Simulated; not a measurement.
Structure: CsGeBr3 (R3m) from a database of computed structures, at its r2SCAN minimum. It is trigonal, R3m (No. 160); a = 7.957 Å, c = 10.178 Å in the conventional setting, 37.20 Å³ an atom. Around Cs lie 12 Br at 3.98–4.14 Å; around Ge lie 6 Br at 2.53–3.20 Å; around Br lie 2 Ge at 2.53–3.20 Å and 4 Cs at 3.98–4.14 Å.

3 runs of a plane-wave code on this cell differ in the functional (and in the settings that go with it). Levels are in eV from each run's valence top; v1 is the last filled band, c1 the first empty one.

Run A, mean stress +0.3 GPa (compression positive):

| point | v5 | v3 | v1 | c1 | c2 | c3 |
| --- | --- | --- | --- | --- | --- | --- |
| Γ | -2.97 | -2.61 | -2.55 | 3.76 | 4.66 | 4.66 |
| T | -3.38 | -2.28 | 0.00 | 2.00 | 2.20 | 2.20 |
| H₂ | -3.39 | -2.29 | -0.03 | 2.02 | 2.22 | 2.25 |
| L | -3.02 | -2.89 | -1.73 | 2.99 | 5.26 | 5.52 |
| S₀ | -3.19 | -2.93 | -0.84 | 2.51 | 2.70 | 5.54 |
| F | -3.19 | -2.93 | -0.83 | 2.50 | 2.69 | 5.54 |

Run B, mean stress 0.0 GPa (compression positive):

| point | v5 | v3 | v1 | c1 | c2 | c3 |
| --- | --- | --- | --- | --- | --- | --- |
| Γ | -2.64 | -2.34 | -2.28 | 3.57 | 4.32 | 4.32 |
| T | -3.13 | -2.00 | 0.00 | 1.66 | 1.85 | 1.85 |
| H₂ | -3.13 | -2.01 | -0.03 | 1.69 | 1.87 | 1.90 |
| L | -2.70 | -2.57 | -1.60 | 2.58 | 4.91 | 5.09 |
| S₀ | -2.88 | -2.62 | -0.78 | 2.13 | 2.31 | 5.00 |
| F | -2.88 | -2.62 | -0.77 | 2.12 | 2.30 | 5.00 |

Run C, mean stress +0.8 GPa (compression positive):

| point | v5 | v3 | v1 | c1 | c2 | c3 |
| --- | --- | --- | --- | --- | --- | --- |
| Γ | -2.45 | -2.15 | -2.11 | 3.08 | 3.98 | 3.98 |
| T | -2.92 | -1.82 | 0.00 | 1.37 | 1.58 | 1.58 |
| H₂ | -2.93 | -1.83 | -0.03 | 1.39 | 1.59 | 1.62 |
| L | -2.51 | -2.39 | -1.51 | 2.31 | 4.50 | 4.69 |
| S₀ | -2.69 | -2.44 | -0.74 | 1.85 | 2.04 | 4.67 |
| F | -2.69 | -2.44 | -0.73 | 1.85 | 2.03 | 4.67 |

**Question.** Match the runs to PBE, r2SCAN, HSE06.

**Answer.** A is HSE06, B is r2SCAN, C is PBE. In order of the gap: PBE 1.37, r2SCAN 1.66, HSE06 2.00 eV.

No spin polarisation and no zero-point or thermal motion.

The runs are scalar-relativistic, without spin-orbit coupling.

The stress of a hybrid is loosely converged in these runs.

The meshes of the hybrids are coarse, so their gaps aren't converged to the digits shown.

Wall times with 5 atoms in the input: PBE band structure, 4.7 s; r2SCAN single point, 5.5 s; PBE relaxation, 18 s; r2SCAN relaxation, 35 s; HSE06 single point, 2.4 min. They ran on 4 threads of Intel Xeon Platinum 8488C (Sapphire Rapids). Launch command: `dft run input.yaml --threads 4 --pin off --max-ram 5529MiB --backend cpu --events-out ev --progress --plain --runs-dir out`. This isn't a like-for-like benchmark. The hosts were shared with other jobs. The program was a development build.
